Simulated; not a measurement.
**MgNi3C at several levels of theory**

One geometry, relaxed with PBE, and single points on it; plane waves with PAW potentials, scalar-relativistic unless the row names spin-orbit coupling. Collinear spin, which adds to the cost, in r2SCAN; no spin polarisation in PBE, LDA. Meshes are on the primitive cell of 5 atoms. Gaps are the least over mesh and band path; pressure is positive in compression. Smearing is Gaussian, 0.10 eV.

```cif
data_structure
_symmetry_space_group_name_H-M 'Pm-3m'
_symmetry_Int_Tables_number 221
_cell_length_a 3.8186
_cell_length_b 3.8186
_cell_length_c 3.8186
_cell_angle_alpha 90.000
_cell_angle_beta 90.000
_cell_angle_gamma 90.000
_cell_volume 55.68
loop_
_atom_site_label
_atom_site_type_symbol
_atom_site_symmetry_multiplicity
_atom_site_Wyckoff_symbol
_atom_site_fract_x
_atom_site_fract_y
_atom_site_fract_z
_atom_site_occupancy
Mg1 Mg 1 a 0.00000 0.00000 0.00000 1
Ni1 Ni 3 c 0.00000 0.50000 0.50000 1
C1 C 1 b 0.50000 0.50000 0.50000 1
```

```csv
level,cutoff (eV),k mesh,gap (eV),pressure (GPa),largest moment (μB),rough cost with bands (core-min)
PBE,420,10×10×10,0,0.0,0.00,1.1
```

Problem. What do r2SCAN, LDA give on the same cell?

Solution.
```tsv
level	cutoff (eV)	k mesh	gap (eV)	pressure (GPa)	largest moment (μB)	rough cost with bands (core-min)
r2SCAN	500	10×10×10	0	-4.9	0.15	3
LDA	420	10×10×10	0	-12.3	0.00	1
```

The state reached may not be the lowest one.

Hardware used for the timed runs behind this: one thread of Arm Neoverse V1 (where recorded). Some hosts were shared with other jobs. The program was a development build.
